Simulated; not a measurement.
The system is Yb.

```
Yb
1.0
    -2.15148    2.15148    2.15148
     2.15148   -2.15148    2.15148
     2.15148    2.15148   -2.15148
Yb
1
Direct
  0.00000 0.00000 0.00000
```

This isn't the form of Yb at room conditions, which is fcc.

Base run:

- Program: an electronic-structure code
- Functional: r2SCAN
- Potentials or basis: all-electron LAPW, scalar-relativistic
- Cutoff: 184 eV (chosen from the basis error)
- Basis error allowed: 0.001 eV/atom
- k mesh: 9 × 9 × 9
- Occupations: fermi-dirac, width 0.05 eV
- Spin: collinear spin, ferromagnetic start
- Starting moments: [1.0] μB

Its results: pressure -2.6 GPa; net moment 0.00 μB per cell.

Task: The run is repeated on the same cell with these changes: functional from r2SCAN to PBEsol. What comes out?

Result: Pressure -3.4 GPa; net moment 0.00 μB per cell.

Caveats: an open f shell can end in a state above the lowest; the starting moments weren't kept.

Wall times: PBEsol band structure, 13 s; r2SCAN band structure, 37 s. They ran on 2 threads of Arm Neoverse V2. The times give a sense of scale, and aren't a controlled comparison. The hosts were shared with other jobs. The program was a development build.
